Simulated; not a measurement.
The system is Fe2N.

```
Fe N
1.0
     4.78700    0.00000    0.00000
    -2.39350    4.14566    0.00000
     0.00000    0.00000    4.42000
Fe N
6 3
Direct
  0.66660 0.66660 0.75000
  0.33340 0.00000 0.75000
  0.00000 0.33340 0.75000
  0.33340 0.33340 0.25000
  0.00000 0.66660 0.25000
  0.66660 0.00000 0.25000
  0.00000 0.00000 0.50000
  0.33333 0.66667 0.00000
  0.66667 0.33333 0.00000
```

- Program: an electronic-structure code
- Task: single point
- Functional: PBE
- Potentials or basis: built-in PAW
- Cutoff: 420 eV (not typed: the program's choice for these potentials)
- k mesh: 7 × 7 × 6
- Occupations: fermi-dirac, width 0.05 eV
- Spin: collinear spin, ferromagnetic start
- Starting moments: [3.0, 3.0, 3.0, 3.0, 3.0, 3.0, 0.0, 0.0, 0.0] μB

On this cell: pressure -10.8 GPa; largest force 0.208 eV/Å; net moment 9.27 μB per cell; site moments Fe +1.50; N -0.07, -0.06 μB; band gap on the k mesh none (metal or under the smearing width).

The same run follows on a disturbed copy (atoms moved at random, drawn with an rms of 0.05 Å):

```
Fe N
1.0
     4.78700    0.00000    0.00000
    -2.39350    4.14566    0.00000
     0.00000    0.00000    4.42000
Fe N
6 3
Direct
  0.65755 0.65639 0.75450
  0.32625 0.98879 0.75327
  0.99785 0.33945 0.73884
  0.33898 0.32443 0.23981
  0.99233 0.66526 0.23727
  0.67046 0.99506 0.25477
  0.00719 0.01549 0.49934
  0.34074 0.67300 0.99895
  0.67174 0.33818 0.99169
```

**Question.** What does the disturbed cell give?

**Answer.** The energy (extrapolated to zero smearing) moves by +12.5 meV/atom; pressure -9.6 GPa; largest force 0.863 eV/Å; net moment 9.17 μB per cell; site moments Fe +1.40, +1.50, +1.42, +1.59, +1.49; N -0.07, -0.06 μB; band gap on the k mesh none (metal or under the smearing width).

Forces on the atoms (eV/Å):
```
Fe   0.274  0.683 -0.450
Fe  -0.287  0.369 -0.275
Fe   0.254 -0.064  0.299
Fe  -0.453  0.145  0.114
Fe   0.216  0.482  0.368
Fe  -0.036  0.128 -0.317
N    0.090 -0.569 -0.004
N   -0.150 -0.493  0.154
N    0.091 -0.682  0.111
```

Stress tensor (GPa, compression positive):
```
 -8.53  -0.55   0.23
 -0.55  -8.95   0.13
  0.23   0.13 -11.31
```

Caveats: only a ferromagnetic start was run, and an antiferromagnetic order may lie lower in energy.

Of two timed runs behind this (PBE single point; inputs of 9 atoms), the shorter needed 16 s of wall time and the longer 1.8 min, on 4 threads of Arm Neoverse V2. Launch command: `dft run input.yaml --threads 4 --pin off --max-ram 11264MiB --backend cpu --events-out ev --progress --plain --runs-dir out`. The hosts were shared, so the times are rough. The program was a development build.
